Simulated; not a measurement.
SnH4Cl2O2 — 37Cl NMR of the central transition

Cell: a Materials Project structure (computed, not necessarily an observed phase), atoms as given.

```cif
data_SnH4Cl2O2
_symmetry_space_group_name_H-M 'P2_1/c'
_symmetry_Int_Tables_number 14
_cell_length_a 9.2493
_cell_length_b 7.2235
_cell_length_c 8.9985
_cell_angle_alpha 90.000
_cell_angle_beta 114.213
_cell_angle_gamma 90.000
loop_
_atom_site_label
_atom_site_type_symbol
_atom_site_symmetry_multiplicity
_atom_site_Wyckoff_symbol
_atom_site_fract_x
_atom_site_fract_y
_atom_site_fract_z
Sn Sn 4 e 0.6201 0.2448 0.9654
H5 H 4 e 0.8984 0.4698 0.0944
H9 H 4 e 0.9503 0.2993 0.0148
H13 H 4 e 0.0095 0.2487 0.7948
H17 H 4 e 0.1564 0.2087 0.9620
Cl21 Cl 4 e 0.7172 0.0084 0.8156
Cl25 Cl 4 e 0.6924 0.9980 0.1963
O29 O 4 e 0.8935 0.3308 0.0862
O33 O 4 e 0.0677 0.2957 0.9077
```

One atom of each set is listed.

All values are calculated (DFT, PBE, plane waves and PAW, scalar-relativistic, 420 eV cutoff, Γ-centred 3×3×3 k-points, Fermi–Dirac smearing 0.02 eV), not measured.

37Cl has I = 3/2 and Q = -63.93 mb (Pyykkö 2018); at 35.2 T its Larmor frequency is ν₀ = 122.4 MHz. Only the quadrupole interaction is simulated: positions count from each site's isotropic chemical shift, and shift anisotropy, dipolar and J coupling are left out.

(1) Give C_Q, η, the quadrupolar product P_Q = |C_Q|(1 + η²/3)^½, the second-order isotropic shift and the breadth of the pattern (static powder) for each Cl site.

Results:

(1) 

```csv
site,first shell,C_Q (MHz),η,P_Q (MHz),δ_QIS (ppm),breadth (kHz)
Cl21,1 Sn at 2.56 Å; also 1 H at 2.43 Å,-16.6,0.43,17.1,-490,407
Cl25,1 Sn at 2.61 Å; also 2 Sn at 3.18–3.33 Å,-12.8,0.23,12.9,-279,211
```

δ_QIS = −(ν_Q²/30ν₀²)[I(I+1) − 3/4](1 + η²/3) × 10⁶ ppm with ν_Q = 3|C_Q|/[2I(2I−1)]; it falls as 1/B₀² in ppm, and the breadth as 1/B₀ in kHz.

At Cl21 and Cl25 V_zz points along its bond to Sn (within 2°) in each case.

The largest force is 0.4 eV/Å, so the atoms aren't at the calculated equilibrium and relaxing them would move these values. Without spin–orbit coupling (the program notes it for Sn) the gradients can shift by some per cent, and by up to a factor of two, as the program warns.

Run time: the run behind this (36 atoms in its input) took 81 s (wall time) on one thread of Arm Neoverse V2. Launch command: `dft run input.yaml --threads 1 --pin off --max-ram 2560MiB --backend cpu --events-out ev --progress --plain --runs-dir out`. The host was shared with other jobs. The program was a development build.
